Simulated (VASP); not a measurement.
# CdTe, relaxation of the cell: which settings are enough?

CdTe, P1 (no. 1), 2 atoms in the cell. PBEsol, relaxation of the cell; PAW potentials Te, Cd (PBE set). VASP 6.6.1.

Wanted: cell lengths a, b, c within 0.2 %; volume within 0.4 %.

Cell lengths a, b, c: deviations are given in % of the longest one.

The series start from Relaxations run in a row: 2; Cutoff ENCUT (eV): 400; Force threshold EDIFFG (eV/Å): -0.01; Relaxation method: conjugate gradient, POTIM 0.5; Precision mode: Accurate. Each series keeps the choices made before it, and each single choice may use up half of a tolerance. Times cover all steps of a run.

## Relaxations run in a row

| Relaxations run in a row | Cell lengths a, b, c, largest deviation against the largest value | Volume (Å³/atom) |
|---|---|---|
| 1 | 0 % | 34.1 |
| 2 | 0 % | 34.1 |
| 3 (reference) | 0 % | 34.1 |

Chosen: 1, the loosest value from which every tighter one stays within half of the tolerance.

## Cutoff ENCUT (eV)

| Cutoff ENCUT (eV) | Cell lengths a, b, c, largest deviation against the largest value | Volume (Å³/atom) |
|---|---|---|
| 250 | 1.5 % | 32.99 |
| 300 | 0.0065 % | 34.3 |
| 350 | 0.26 % | 34.04 |
| 400 | 0.21 % | 34.1 |
| 450 | 0.045 % | 34.27 |
| 500 | 0.023 % | 34.32 |
| 550 (reference) | 0 % | 34.3 |

Chosen: 450.

## Force threshold EDIFFG (eV/Å)

| Force threshold EDIFFG (eV/Å) | Cell lengths a, b, c, largest deviation against the largest value | Volume (Å³/atom) | Time (s) |
|---|---|---|---|
| -0.05 | 0.56 % | 34.32 | 66 |
| -0.02 | 0.077 % | 34.36 | 87 |
| -0.01 | 0.04 % | 34.27 | 113 |
| -0.005 | 0.0059 % | 34.29 | 100 |
| -0.002 (reference) | 0 % | 34.3 | 121 |

Chosen: -0.02.

## Relaxation method

| Relaxation method | Cell lengths a, b, c, largest deviation against the largest value | Volume (Å³/atom) | Time (s) |
|---|---|---|---|
| conjugate gradient, POTIM 0.5 | 0 % | 34.36 | 87 |
| conjugate gradient, POTIM 0.2 | 0.11 % | 34.28 | 133 |
| conjugate gradient, POTIM 1.0 | 0.18 % | 34.23 | 137 |
| quasi-Newton, POTIM 0.5 | 0.15 % | 34.31 | 68 |
| quasi-Newton, POTIM 0.5, at least 5 electronic steps | 0.15 % | 34.31 | 77 |
| velocity quench, POTIM 0.1 | 0.24 % | 34.32 | 94 |

Chosen: conjugate gradient, POTIM 0.5; no other choice that stays within half of the tolerance saves 30 % of the time.

## Precision mode

| Precision mode | Cell lengths a, b, c, largest deviation against the largest value | Volume (Å³/atom) |
|---|---|---|
| Accurate | 0 % | 34.36 |
| Normal | 0.003 % | 34.36 |
| High | 0.0033 % | 34.36 |

Chosen: Normal; it ran faster than the first row here, though the host's load varied.

## All choices together

| Input | Cell lengths a, b, c, largest deviation against the largest value | Volume (Å³/atom) |
|---|---|---|
| the program's own cutoff and thresholds (naive) | 0.53 % | 33.85 |
| chosen settings | 0.063 % | 34.36 |
| reference settings throughout | 0 % | 34.34 |

The tolerance is met.

Values of the reference run: Cell lengths a, b, c: 4.597, 4.597, 4.596 Å.

## The input

INCAR.step1:
```
SYSTEM = CdTe
PREC = Normal
ENCUT = 450
EDIFF = 1E-7
ISMEAR = 0
SIGMA = 0.05
LREAL = .False.
LASPH = .True.
NELM = 100
ALGO = Normal
LWAVE = .False.
LCHARG = .False.
GGA = PS
IBRION = 2
NSW = 80
ISIF = 3
EDIFFG = -0.02
POTIM = 0.5
ISYM = 0
KPAR = 4
```

INCAR.step2, as INCAR.step1 but for:
```
- IBRION = 2
- NSW = 80
- ISIF = 3
- EDIFFG = -0.02
- POTIM = 0.5
+ NSW = 0
+ ISIF = 2
```

KPOINTS:
```
k-points
0
Gamma
  5 5 5
```

POSCAR.step1:
```
CdTe
1.0
   -0.0134910000      3.3235080000      3.3023020000
    3.2773620000      0.0107050000      3.2781060000
    3.2719690000      3.2939200000      0.0160970000
Te Cd
1 1
Direct
    0.7450050000      0.7543680000      0.7545420000
    0.0049950000     -0.0043680000     -0.0045420000
```

POSCAR.step2:
```
CdTe
1.0
   -0.0001971752      3.2529099904      3.2527053265
    3.2496764857      0.0008693838      3.2513796129
    3.2493485980      3.2513958123      0.0013013492
Te Cd
1 1
Direct
    0.7498456220      0.7501260318      0.7501722485
    0.0001543780      0.9998739682      0.9998277515
```

Commands (each step's output is kept before the next begins):
```
cat potpaw_PBE.64/Te/POTCAR potpaw_PBE.64/Cd/POTCAR > POTCAR
cp INCAR.step1 INCAR
cp POSCAR.step1 POSCAR
mpirun -np 4 vasp_std > vasp.out
# POSCAR: the CONTCAR of the step before
cp INCAR.step2 INCAR
cp POSCAR.step2 POSCAR
mpirun -np 4 vasp_std > vasp.out
```

Limits: the start was distorted on purpose (volume up by 6 %, random strain, atoms moved at random), so the space group given is the start's and not the crystal's.

The chosen input took VASP 6.6.1 53 s on 4 cores (Intel Xeon Platinum 8259CL @ 2.50GHz (Skylake/Cascade Lake)), a shared host.

## An input that fails: cell relaxed at a low cutoff (with PREC = Low)

It runs to its end, but against the unchanged starting input it is off by 2 % in the cell lengths a, b, c, 5.7 % in the volume.

Changes against the starting input:
```
(all steps)
- PREC = Accurate
- ENCUT = 400
+ PREC = Low
+ ENCUT = 250
(POSCAR.step3)
-   -0.0002447985      3.2444314620      3.2439436477
-    3.2417534583      0.0002344284      3.2432134769
-    3.2413815448      3.2434644606      0.0007069861
+   -0.0028360001      3.1957422283      3.1851954982
+    3.1761129078      0.0061592481      3.1760647435
+    3.1742275199      3.1847689079      0.0080821483
-    0.7499259412      0.7500486965      0.7500893826
-    0.0000740588      0.9999513035      0.9999106174
+    0.7490116315      0.7505521430      0.7508684134
+    0.0009883685      0.9994478570      0.9991315866
```
